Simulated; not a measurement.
# MnPd: magnetic states

The task here is to estimate one member of a computed series from the others.

Computed with an electronic-structure code (DFT PBE, scalar-relativistic, plane waves, PAW, unless a step's input says otherwise).

### The starting structure

The structure is tetragonal, space group P4/mmm (No. 123). The conventional cell has a = 2.877 Å, b = 2.877 Å, c = 3.585 Å, α = 90.00°, β = 90.00°, γ = 90.00°. Around Mn (site symmetry 4/mmm) lie 8 Pd at 2.71 Å and 4 Mn at 2.88 Å. Around Pd (site symmetry 4/mmm) lie 8 Mn at 2.71 Å and 4 Pd at 2.88 Å.

Coordinates:

```cif
data_structure
_symmetry_space_group_name_H-M 'P 1'
_symmetry_Int_Tables_number 1
_cell_length_a 2.8770
_cell_length_b 2.8770
_cell_length_c 3.5850
_cell_angle_alpha 90.000
_cell_angle_beta 90.000
_cell_angle_gamma 90.000
_cell_volume 29.67
loop_
_atom_site_label
_atom_site_type_symbol
_atom_site_fract_x
_atom_site_fract_y
_atom_site_fract_z
_atom_site_occupancy
Mn1 Mn 0.00000 0.00000 0.00000 1
Pd1 Pd 0.50000 0.50000 0.50000 1
```

The structure comes from the Crystallography Open Database; it is used as listed.

Set-up of the first run:

Input file input.yaml:

```yaml
crystal:
  lattice:
    - [2.877, 0.0, 0.0]
    - [0.0, 2.877, 0.0]
    - [0.0, 0.0, 3.585]
  atoms:
    - { symbol: Mn, position: [0.0, 0.0, 0.0], spin: 4.0 }
    - { symbol: Pd, position: [0.5, 0.5, 0.5] }
basis:
  ecutwfc: 420
kpoints:
  mp_grid: { grid: [6, 6, 6] }
hamiltonian:
  xc: pbe
scf:
  occupations: { method: gaussian, width: 0.1 }
output:
  forces: true
  stress: true
  eigenvalues: true
  populations: true
magnetization:
  spin_polarized: true
```

The run is started by

```bash
$ dft run input.yaml --threads 1 --pin off --max-ram 2560MiB --backend cpu --events-out ev --progress --plain --runs-dir out
```

Steps of the session up to this table: Quick check of gap, pressure and forces; The base run; Start: no spin polarisation; Start: ferromagnetic; Start: large parallel starting moments; Magnetic start: antiferromagnetic, doubled cell, propagation vector (0, 0, 1/2); Magnetic start: antiferromagnetic, doubled cell, propagation vector (0, 1/2, 0); Start: ferromagnetic, doubled cell; Magnetic start: antiferromagnetic, doubled cell, propagation vector (0, 1/2, 1/2); Start: small parallel starting moments.

One table of the session follows, with a row left open; its other results are not shown here.

It belongs to the step «The magnetic starts in order of energy». 

| start | energy above the lowest (meV/atom) | pressure (GPa) |
| --- | --- | --- |
| antiferromagnetic, doubled cell, propagation vector (0, 1/2, 0) | 0.00 | 0.5 |
| antiferromagnetic, doubled cell, propagation vector (0, 1/2, 1/2) | ? | ? |
| ferromagnetic | 62.6 | 2.8 |
| large parallel starting moments | 62.6 | 2.8 |
| small parallel starting moments | 62.6 | 2.8 |
| antiferromagnetic, doubled cell, propagation vector (0, 0, 1/2) | 73.5 | 2.7 |
| no spin | 725 | -19.1 |

**Question.** Estimate the row for antiferromagnetic, doubled cell, propagation vector (0, 1/2, 1/2).

The run gave: energy above the lowest (meV/atom): 57.7; pressure (GPa): 1.5. In the column «energy above the lowest (meV/atom)» it lies between antiferromagnetic, doubled cell, propagation vector (0, 1/2, 0) (0.00) and ferromagnetic (62.6).

Limits of these values: Where the doubled cell's mesh is not equivalent to the base mesh, its energy counts from a parallel run in the same cell.

Time and hardware: 10 of the runs behind this (PBE single point; inputs of 2 to 4 atoms) needed 5.7 s to 3.7 min of wall time each (median 32 s), on one thread of Arm Neoverse V1. The hosts were shared, so the times are rough. The program was a development build.
